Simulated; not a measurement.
**Li2GePbS4: the band gap up the ladder of functionals**

The task here is to estimate one member of a computed series from the others.

Program: an electronic-structure code. PAW datasets, plane waves. Spin-unpolarised throughout; all numbers are computed.

## The system as given

The cell was relaxed beforehand with r2SCAN.

Space group I-42m (No. 121), tetragonal; a = 6.519 Å, c = 7.883 Å in the conventional setting, 20.94 Å³ an atom. Near Li stand 4 S at 2.46 Å; near Ge stand 4 S at 2.22 Å; near Pb stand 8 S at 3.07–3.23 Å; near S stand 1 Ge at 2.22 Å and 2 Li at 2.46 Å and 2 Pb at 3.07–3.23 Å.

Structure file:

```cif
data_structure
_symmetry_space_group_name_H-M 'P 1'
_symmetry_Int_Tables_number 1
_cell_length_a 6.0649
_cell_length_b 6.0649
_cell_length_c 6.0649
_cell_angle_alpha 114.986
_cell_angle_beta 114.986
_cell_angle_gamma 98.928
_cell_volume 167.49
loop_
_atom_site_label
_atom_site_type_symbol
_atom_site_fract_x
_atom_site_fract_y
_atom_site_fract_z
_atom_site_occupancy
Li1 Li 0.75000 0.25000 0.50000 1
Li2 Li 0.25000 0.75000 0.50000 1
Ge1 Ge 0.50000 0.50000 0.00000 1
Pb1 Pb 0.00000 0.00000 0.00000 1
S1 S 0.46390 0.85805 0.00000 1
S2 S 0.14195 0.14195 0.60586 1
S3 S 0.53610 0.53610 0.39414 1
S4 S 0.85805 0.46390 0.00000 1
```

The first run:

File input.yaml:

```yaml
crystal:
  lattice:
    - [-3.2592971946, 3.2592971946, 3.9417399282]
    - [3.2592971946, -3.2592971946, 3.9417399282]
    - [3.2592971946, 3.2592971946, -3.9417399282]
  atoms:
    - { symbol: Li, position: [0.75, 0.25, 0.5] }
    - { symbol: Li, position: [0.25, 0.75, 0.5] }
    - { symbol: Ge, position: [0.5, 0.5, 0.0] }
    - { symbol: Pb, position: [0.0, 0.0, 0.0] }
    - { symbol: S, position: [0.4639024532, 0.8580462662, 0.0] }
    - { symbol: S, position: [0.1419537338, 0.1419537338, 0.6058561871] }
    - { symbol: S, position: [0.5360975468, 0.5360975468, 0.3941438129] }
    - { symbol: S, position: [0.8580462662, 0.4639024532, 0.0] }
kpoints:
  mp_grid: { grid: [6, 6, 6] }
  band_path:
    path:
      - [[0.0, 0.0, 0.0], [-5.160298498131e-18, 5.160298498131e-18, 0.5], [0.25, 0.25, 0.25], [-1.100056390352e-17, 0.5, 1.100056390352e-17], [0.0, 0.0, 0.0], [0.5, 0.5, -0.5], [0.4209275238046, 0.5790724761954, -0.4209275238046]]
      - [[-0.4209275238046, 0.4209275238046, 0.4209275238046], [0.0, 0.0, 0.0]]
      - [[-5.160298498131e-18, 5.160298498131e-18, 0.5], [-0.3418550476093, 0.3418550476093, 0.5]]
      - [[0.5, 0.5, -0.3418550476093], [0.5, 0.5, -0.5]]
    npoints: 10
hamiltonian:
  xc: pbe
scf:
  occupations: { method: fermi_dirac, width: 0.02 }
  n_extra_bands: 6
output:
  forces: true
  stress: true
  eigenvalues: true
```

The run is started by

```bash
$ dft run input.yaml --threads 4 --pin off --max-ram 5529MiB --backend cpu --events-out ev --progress --plain --runs-dir out
```

Steps of the session up to this table: PBE bands along the symmetry lines; r2SCAN at the same geometry; Single point with HSE06; Single point with PBE+SOC; PBE0 at the same geometry.

One of the session's tables, all rows but one given; the rest of the session is left out.

```
  level  gap (eV)
    PBE         ?
 r2SCAN      2.63
  HSE06      3.06
PBE+SOC      1.43
   PBE0      3.71
```

Estimate the missing values for PBE.

As computed: gap (eV): 2.29. In the column «gap (eV)» it lies between PBE+SOC (1.43) and r2SCAN (2.63).

Meshes: PBE 6×6×6, r2SCAN 6×6×6, HSE06 4×4×4, PBE+SOC 6×6×6, PBE0 4×4×4

What this shows: The gap runs from 1.43 eV (PBE+SOC) to 3.71 eV (PBE0). PBE reaches 75 % of the HSE06 value, and r2SCAN 86 %. PBE0 lies 0.65 eV above HSE06, which differs from it by screening the long-range exchange.

To keep in mind: Warnings in the runs' records: stress exchange threshold loose, stress scf threshold loose.

Time and hardware: 5 timed runs behind this (inputs of 8 atoms) needed 5 to 93 s of wall time each (median 20 s), on 4 threads of Intel Xeon 6975P-C (Granite Rapids). Among them: PBE band structure, 5 s; r2SCAN single point, 6.3 s; HSE06 single point, 92 s; PBE0 single point, 93 s. Each time covers all that its run computed. The hosts were shared, so the times are rough. The program was a development build.
